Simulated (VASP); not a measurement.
# MnS: how does this run end? (spin and orbital moments with spin-orbit coupling)

MnS, Fm-3m (no. 225), 4 atoms in the cell. PBEsol, DFT+U, spin-orbit coupling; PAW potentials Mn_pv, S (PBE set).

INCAR:
```
ALGO = All
AMIX = 0.2
AMIX_MAG = 0.8
BMIX = 1E-4
BMIX_MAG = 1E-4
EDIFF = 1E-7
ENCUT = 430
GGA = PS
GGA_COMPAT = False
ISMEAR = 0
ISYM = -1
LASPH = True
LCHARG = False
LDAU = True
LDAUJ = 0 0
LDAUL = 2 -1
LDAUPRINT = 1
LDAUTYPE = 2
LDAUU = 4 0
LMAXMIX = 4
LORBIT = 11
LORBMOM = True
LREAL = False
LSORBIT = True
LWAVE = False
MAGMOM = 12*0
NBANDS = 58
NELM = 80
PREC = Accurate
SIGMA = 0.05
```

KPOINTS:
```
Automatic mesh
0
Gamma
  5 5 3
  0 0 0
```

POSCAR:
```
MnS
1.0
    0.0000000000      2.6045000000      2.6045000000
    2.6045000000      0.0000000000      2.6045000000
    2.6045000000      5.2090000000     -2.6045000000
Mn S
2 2
Direct
    0.0000000000      0.0000000000      0.0000000000
    0.0000000000      0.5000000000      0.5000000000
    0.5000000000      0.7500000000      0.2500000000
    0.5000000000      0.2500000000      0.7500000000
```

Commands:
```
cat potpaw_PBE.64/Mn_pv/POTCAR potpaw_PBE.64/S/POTCAR > POTCAR
mpirun -np 4 vasp_ncl > vasp.out
```

## Answer

The electronic loop stops at its limit of 80 steps (NELM) without converging; the working input needs 27.

Cause: moments started at zero.

Changes that mend it:
```
- MAGMOM = 12*0
+ MAGMOM = 0 0 5 0 0 -5 0 0 0 0 0 0
```

The faulty run was also given a lower NELM, to keep it short.

Run times: 3 timed runs behind this (inputs of 4 atoms; 1 unconverged or failed) lasted 2.3 to 45 min of wall time each, on 4 MPI ranks of AMD EPYC 9R45 (Zen 5). Of these: PBEsol+U relaxation with spin-orbit coupling, 45 min. The hosts were shared with other jobs.
